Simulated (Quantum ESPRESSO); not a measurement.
# GdP (Fm-3m) in Quantum ESPRESSO: single point with PBEsol

Aim: the single point of GdP with PBEsol.

All numbers are computed with Quantum ESPRESSO 7.5; they aren't measurements. Logs are shortened: lines on timing, memory, paths and dates and some standing lists are left out, and cuts for length are marked.

## (1) The crystal as given

It takes space group Fm-3m (No. 225, cubic). The conventional cell has a = 5.740 Å, b = 5.740 Å, c = 5.740 Å, α = 90.00°, β = 90.00°, γ = 90.00°. Gd (site symmetry m-3m) has 6 P at 2.87 Å as nearest neighbours. Around P (site symmetry m-3m) lie 6 Gd at 2.87 Å.

The cell comes from a database or a generator and needn't be the stable form of this composition.

## (2) Single point, PBEsol, collinear spin, ferromagnetic start

Input file run.py:

```python
import numpy as np
from ase.calculators.espresso import Espresso, EspressoProfile
from ase.io import read

atoms = read('POSCAR')
atoms.set_initial_magnetic_moments([7.0, 0.0])

input_data = {
    'control': {'calculation': 'scf', 'prefix': 'pwscf', 'outdir': './tmp', 'tprnfor': True, 'tstress': True, 'disk_io': 'nowf'},
    'system': {'ecutwfc': 55.0, 'ecutrho': 440.0, 'nbnd': 21, 'input_dft': 'pbesol', 'occupations': 'smearing', 'smearing': 'fd', 'degauss': 0.00367493, 'nspin': 2},
    'electrons': {'conv_thr': 4e-10, 'electron_maxstep': 120, 'mixing_beta': 0.3},
}
pseudopotentials = {'P': 'P.pbe-n-rrkjus_psl.1.0.0.UPF', 'Gd': 'Gd.paw.z_18.atompaw.wentzcovitch.v1.2.upf'}
profile = EspressoProfile(command='mpirun -n 2 pw.x -nk 2', pseudo_dir='pseudo')
dft = Espresso(profile=profile, input_data=input_data, pseudopotentials=pseudopotentials, kpts=(8, 8, 8), koffset=(0, 0, 0))
atoms.calc = dft

print(f'energy {atoms.get_potential_energy():.8f} eV')
print('forces (eV/A)')
print(np.round(atoms.get_forces(), 6))
print('stress (eV/A^3, Voigt)')
print(np.round(atoms.get_stress(), 8))
print(f'Fermi level {dft.get_fermi_level():.4f} eV')
```

Input file POSCAR:

```
GdP
1.0
    0.0000000000      2.8699375197      2.8699375197
    2.8699375197      0.0000000000      2.8699375197
    2.8699375197      2.8699375197      0.0000000000
Gd P
1 1
Direct
    0.0000000000      0.0000000000      0.0000000000
    0.5000000000      0.5000000000      0.5000000000
```

Potentials or basis: SSSP 1.3 efficiency PBE.

Started as:

```
OMP_NUM_THREADS=1 python run.py
```

What it wrote:

```text
energy -9396.55752456 eV
forces (eV/A)
[[-0.  0. -0.]
 [ 0.  0.  0.]]
stress (eV/A^3, Voigt)
[0.02127555 0.02127555 0.02127555 0.         0.         0.        ]
Fermi level 10.7992 eV
```

espresso.pwi:

```text
&CONTROL
   calculation      = 'scf'
   tstress          = .true.
   tprnfor          = .true.
   outdir           = './tmp'
   prefix           = 'pwscf'
   disk_io          = 'nowf'
   pseudo_dir       = 'pseudo'
/
&SYSTEM
   nbnd             = 21
   ecutwfc          = 55.0
   ecutrho          = 440.0
   occupations      = 'smearing'
   degauss          = 0.00367493
   smearing         = 'fd'
   nspin            = 2
   input_dft        = 'pbesol'
   starting_magnetization(1) = 7.0
   starting_magnetization(2) = 0.0
   ntyp             = 2
   nat              = 2
   ibrav            = 0
/
&ELECTRONS
   electron_maxstep = 120
   conv_thr         = 4e-10
   mixing_beta      = 0.3
/
&IONS
/
&CELL
/
&FCP
/
&RISM
/
ATOMIC_SPECIES
Gd  157.25 Gd.paw.z_18.atompaw.wentzcovitch.v1.2.upf
P  30.973761998 P.pbe-n-rrkjus_psl.1.0.0.UPF

K_POINTS automatic
8 8 8  0 0 0

CELL_PARAMETERS angstrom
0.00000000000000 2.86993751970000 2.86993751970000
2.86993751970000 0.00000000000000 2.86993751970000
2.86993751970000 2.86993751970000 0.00000000000000

ATOMIC_POSITIONS angstrom
Gd  0.0000000000 0.0000000000 0.0000000000  
P  2.8699375197 2.8699375197 2.8699375197
```

espresso.pwo:

```text
This program is part of the open-source Quantum ESPRESSO suite
     for quantum simulation of materials; please cite
         "P. Giannozzi et al., J. Phys.:Condens. Matter 21 395502 (2009);
         "P. Giannozzi et al., J. Phys.:Condens. Matter 29 465901 (2017);
         "P. Giannozzi et al., J. Chem. Phys. 152 154105 (2020);
     in publications or presentations arising from this work. More details at

Warning: card &CELL ignored
Warning: card &FCP ignored
Warning: card &RISM ignored

     file Gd.paw.z_18.atompaw.wentzcovitch.v1.2.upf: wavefunction(s)  6S 0P 5D 0D 4F 0F renormalized

     IMPORTANT: XC functional enforced from input :
     Exchange-correlation= PBESOL
                           (   1   4  10   8   0   0   0)
     Any further DFT definition will be discarded
     Please, verify this is what you really want

     Message from routine setup:
[... 7 lines left out ...]
     --------------------
     sticks:   dense  smooth     PW     G-vecs:    dense   smooth      PW
     Sum        1789     889    265                49757    17477    2891

     Using Slab Decomposition

     bravais-lattice index     =            0
     lattice parameter (alat)  =       7.6698  a.u.
     unit-cell volume          =     319.0391 (a.u.)^3
     number of atoms/cell      =            2
     number of atomic types    =            2
     number of electrons       =        23.00
     number of Kohn-Sham states=           21
     kinetic-energy cutoff     =      55.0000  Ry
     charge density cutoff     =     440.0000  Ry
     scf convergence threshold =      4.0E-10
     mixing beta               =       0.3000
     number of iterations used =            8  plain     mixing
     Exchange-correlation= PBESOL
                           (   1   4  10   8   0   0   0)

     celldm(1)=   7.669840  celldm(2)=   0.000000  celldm(3)=   0.000000
     celldm(4)=   0.000000  celldm(5)=   0.000000  celldm(6)=   0.000000

     crystal axes: (cart. coord. in units of alat)
               a(1) = (   0.000000   0.707107   0.707107 )
               a(2) = (   0.707107   0.000000   0.707107 )
               a(3) = (   0.707107   0.707107   0.000000 )

     reciprocal axes: (cart. coord. in units 2 pi/alat)
               b(1) = ( -0.707107  0.707107  0.707107 )
               b(2) = (  0.707107 -0.707107  0.707107 )
               b(3) = (  0.707107  0.707107 -0.707107 )

     PseudoPot. # 1 for Gd read from file:
     Gd.paw.z_18.atompaw.wentzcovitch.v1.2.upf
     Pseudo is Projector augmented-wave + core cor, Zval = 18.0
     Generated using ATOMPAW code
     Shape of augmentation charge: BESSEL
     Using radial grid of 1110 points,  8 beta functions with:
                l(1) =   0
                l(2) =   0
                l(3) =   1
                l(4) =   1
                l(5) =   2
                l(6) =   2
                l(7) =   3
                l(8) =   3
     Q(r) pseudized with 0 coefficients

     PseudoPot. # 2 for P  read from file:
     P.pbe-n-rrkjus_psl.1.0.0.UPF
     Pseudo is Ultrasoft + core correction, Zval =  5.0
     Generated using "atomic" code by A. Dal Corso  v.5.1
     Using radial grid of 1147 points,  6 beta functions with:
                l(1) =   0
                l(2) =   0
                l(3) =   1
                l(4) =   1
                l(5) =   2
                l(6) =   2
     Q(r) pseudized with 0 coefficients

     atomic species   valence    mass     pseudopotential
     Gd               18.00   157.25000     Gd( 1.00)
     P                 5.00    30.97376     P ( 1.00)

     Starting magnetic structure
     atomic species   magnetization
     Gd              0.389
     P               0.000

     48 Sym. Ops., with inversion, found

   Cartesian axes

     site n.     atom                  positions (alat units)
         1        Gd     tau(   1) = (   0.0000000   0.0000000   0.0000000  )
         2        P      tau(   2) = (   0.7071068   0.7071068   0.7071068  )

     number of k points=    29  Fermi-Dirac smearing, width (Ry)=  0.0037
                       cart. coord. in units 2pi/alat
        k(    1) = (   0.0000000   0.0000000   0.0000000), wk =   0.0019531
        k(    2) = (   0.0883883   0.0883883  -0.0883883), wk =   0.0156250
        k(    3) = (   0.1767767   0.1767767  -0.1767767), wk =   0.0156250
        k(    4) = (   0.2651650   0.2651650  -0.2651650), wk =   0.0156250
        k(    5) = (  -0.3535534  -0.3535534   0.3535534), wk =   0.0078125
        k(    6) = (   0.1767767   0.0000000   0.0000000), wk =   0.0117188
[... 21 lines left out ...]
        k(   28) = (  -0.7071068   0.1767767  -0.0000000), wk =   0.0234375
        k(   29) = (  -0.7071068   0.3535534   0.0000000), wk =   0.0117188

     Dense  grid:    49757 G-vectors     FFT dimensions: (  54,  54,  54)

     Smooth grid:    17477 G-vectors     FFT dimensions: (  40,  40,  40)

     Generating pointlists ...
     new r_m :   0.2917 (alat units)  2.2372 (a.u.) for type    1
     new r_m :   0.2917 (alat units)  2.2372 (a.u.) for type    2

     Initial potential from superposition of free atoms

     starting charge      22.9947, renormalised to      23.0000
     Starting wfcs are   36 randomized atomic wfcs
     Checking if some PAW data can be deallocated...

     Self-consistent Calculation

     iteration #  1     ecut=    55.00 Ry     beta= 0.30
     Davidson diagonalization with overlap
     ethr =  1.00E-02,  avg # of iterations =  4.3

     total energy              =    -690.50074084 Ry
     estimated scf accuracy    <       0.26304488 Ry
[... 114 lines left out ...]
     iteration # 13     ecut=    55.00 Ry     beta= 0.30
     Davidson diagonalization with overlap
     ethr =  5.20E-12,  avg # of iterations =  3.8

     Magnetic moment per site  (integrated on atomic sphere of radius R)
     atom   1 (R=0.292)  charge= 15.3007  magn=  6.9337
     atom   2 (R=0.292)  charge=  4.1086  magn= -0.0751

     End of self-consistent calculation

 ------ SPIN UP ------------

          k = 0.0000 0.0000 0.0000 (  2133 PWs)   bands (ev):

   -33.7051 -10.9902 -10.9902 -10.9902   0.6236   6.8191   6.8191   6.8191
     6.8793   6.9640   6.9640   6.9640  11.5777  11.5777  11.5777  12.1163
    12.1163  12.1163  12.9037  12.9037  14.8711
[... 111 lines left out ...]
   -33.6872 -11.1883 -11.1512 -11.0624   1.8803   6.8443   6.8863   6.9122
     6.9295   6.9406   6.9443   6.9555   8.3589   8.6159   9.5671  12.1804
    15.1697  15.5288  15.6460  16.0966  17.9243

          k =-0.7071 0.0000 0.0000 (  2200 PWs)   bands (ev):

   -33.6869 -11.2288 -11.0855 -11.0855   1.5948   6.8537   6.8537   6.9107
     6.9391   6.9396   6.9397   6.9397   8.5455  10.1689  10.5280  10.5280
    14.0753  15.1878  15.7963  15.7963  16.8645

          k = 0.3536 0.1768 0.0000 (  2194 PWs)   bands (ev):
[... 31 lines left out ...]
   -33.6881 -11.1890 -11.1403 -11.0559   1.9929   6.8408   6.9017   6.9094
     6.9249   6.9367   6.9454   6.9662   7.8312   8.8305   9.0864  13.7699
    13.8165  15.1667  15.5501  17.0001  18.9347

          k =-0.7071 0.1768-0.0000 (  2206 PWs)   bands (ev):

   -33.6869 -11.2081 -11.1067 -11.0910   1.7452   6.8495   6.8680   6.9100
     6.9376   6.9380   6.9390   6.9505   8.5771   9.3181   9.4627  11.8664
    14.6019  15.2867  15.8041  15.9044  17.4915

          k =-0.7071 0.3536 0.0000 (  2208 PWs)   bands (ev):

   -33.6868 -11.1577 -11.1577 -11.0965   1.9094   6.8430   6.8966   6.8966
     6.9354   6.9354   6.9389   6.9690   8.6892   8.7744   8.7744  13.7035
    13.7035  14.8004  15.8120  15.9967  20.5747

 ------ SPIN DOWN ----------

          k = 0.0000 0.0000 0.0000 (  2133 PWs)   bands (ev):

   -30.6302  -8.7417  -8.7417  -8.7417   0.6726  10.6079  10.6079  10.6079
    11.9382  12.1784  12.1784  12.1784  12.7168  12.7168  12.7168  13.0126
    13.0126  13.0126  13.5899  13.5899  15.1524
[... 111 lines left out ...]
   -30.6053  -9.0081  -8.9640  -8.8369   1.8945   8.4828   8.8804   9.5529
    11.7017  12.0355  12.0389  12.0955  12.1009  12.1361  12.2615  13.0817
    16.1628  16.3769  16.3967  16.9014  18.5642

          k =-0.7071 0.0000 0.0000 (  2200 PWs)   bands (ev):

   -30.6049  -9.0626  -8.8688  -8.8688   1.5735   8.8222  10.1676  10.1676
    10.6244  12.0492  12.0701  12.0982  12.0982  12.1338  12.5521  12.5521
    14.8765  15.7165  16.8938  16.8938  17.7887

          k = 0.3536 0.1768 0.0000 (  2194 PWs)   bands (ev):
[... 31 lines left out ...]
   -30.6066  -9.0171  -8.9433  -8.8289   2.0318   7.9601   9.0562   9.1776
    11.9377  11.9463  12.0534  12.0866  12.1142  12.1403  12.2061  14.5010
    14.5467  15.9379  16.4907  17.8286  19.5347

          k =-0.7071 0.1768-0.0000 (  2206 PWs)   bands (ev):

   -30.6048  -9.0347  -8.8976  -8.8792   1.7409   8.8487   9.3515   9.4794
    11.4905  12.0304  12.0674  12.0927  12.1031  12.1333  12.3158  12.9138
    15.3395  16.1918  16.6703  16.9058  18.2106

          k =-0.7071 0.3536 0.0000 (  2208 PWs)   bands (ev):

   -30.6048  -8.9666  -8.9666  -8.8895   1.9243   8.6651   9.0128   9.0128
    11.9277  11.9277  12.0792  12.0792  12.1161  12.1328  12.2224  14.4065
    14.4065  15.5085  16.9033  16.9179  21.3045

     the Fermi energy is    10.7992 ev

!    total energy              =    -690.63430004 Ry
     estimated scf accuracy    <          2.9E-10 Ry
     smearing contrib. (-TS)   =      -0.00010090 Ry
     internal energy E=F+TS    =    -690.63419914 Ry

     The total energy is F=E-TS. E is the sum of the following terms:
     one-electron contribution =    -107.23981264 Ry
     hartree contribution      =      68.16404180 Ry
     xc contribution           =     -27.79098996 Ry
     ewald contribution        =    -165.60369314 Ry
     one-center paw contrib.   =    -458.16374520 Ry

     total magnetization       =     6.98 Bohr mag/cell
     absolute magnetization    =     7.14 Bohr mag/cell

     convergence has been achieved in  13 iterations

     Forces acting on atoms (cartesian axes, Ry/au):

     atom    1 type  1   force =    -0.00000000    0.00000000   -0.00000000
     atom    2 type  2   force =     0.00000000    0.00000000    0.00000000

     Total force =     0.000000     Total SCF correction =     0.000000

     Computing stress (Cartesian axis) and pressure

          total   stress  (Ry/bohr**3)                   (kbar)     P=      -34.09
  -0.00023172  -0.00000000  -0.00000000          -34.09       -0.00       -0.00
  -0.00000000  -0.00023172  -0.00000000           -0.00      -34.09       -0.00
  -0.00000000  -0.00000000  -0.00023172           -0.00       -0.00      -34.09

=------------------------------------------------------------------------------=
   JOB DONE.
=------------------------------------------------------------------------------=
```

Wall time 44 s (2 MPI ranks of Intel Xeon 6975P-C (Granite Rapids), shared host); peak memory 0.66 GiB.

Results:

```
Free energy                                           : -9396.5583 eV
Pressure                                              : -3.4 GPa
Band gap on the k mesh                                : none (metal or under the smearing width)
Net moment                                            : 6.98 μB per cell
Absolute moment                                       : 7.14 μB per cell
Site moments                                          : Gd +6.93; P -0.08 μB
Valence electrons inside the program's atomic spheres : Gd 15.30; P 4.11
```

Levels at points of the mesh, in eV from the Fermi level:
Spin up:
| k point | band 13 | band 14 | band 15 | band 16 | band 17 | band 18 |
| --- | --- | --- | --- | --- | --- | --- |
| (0.00, 0.00, 0.00) | 0.78 | 0.78 | 0.78 | 1.32 | 1.32 | 1.32 |
| (0.00, 0.00, -0.50) | -3.81 | -2.04 | -2.04 | 4.10 | 4.10 | 4.19 |
| (0.00, -0.50, -0.50) | -2.25 | -0.63 | -0.27 | -0.27 | 3.28 | 4.39 |
Spin down:
```tsv
k point	band 6	band 7	band 8	band 9	band 10	band 11
(0.00, 0.00, 0.00)	-0.19	-0.19	-0.19	1.14	1.38	1.38
(0.00, 0.00, -0.50)	-3.98	-1.85	-1.85	1.10	1.19	1.19
(0.00, -0.50, -0.50)	-1.98	-0.63	-0.63	-0.17	1.25	1.27
```

Caveat: the potentials were made for another functional, which shifts forces and pressure; spin-orbit coupling is left out, which moves the levels of the heavy elements; a cell with one magnetic atom can't hold antiferromagnetic order, which such compounds often take; without U or exact exchange the f levels are misplaced, which can shift volumes. The state reached can hang on the start; a lower one may exist.

## (3) For comparison

An earlier run on the cell as given: functional PBEsol; potentials or basis SSSP 1.3 efficiency PBE; cutoff 748 eV; density cutoff 5987 eV; k mesh 8 × 8 × 8; occupations fermi-dirac, width 0.05 eV; collinear spin, ferromagnetic start; starting moments [7.0, 0.0] μB.

- Pressure: -3.4 GPa
- Band gap on the k mesh: none (metal or under the smearing width)
- Net moment: 6.98 μB per cell
- Absolute moment: 7.14 μB per cell
- Site moments: Gd +6.93; P -0.08 μB
- Valence electrons inside the program's atomic spheres: Gd 15.30; P 4.11
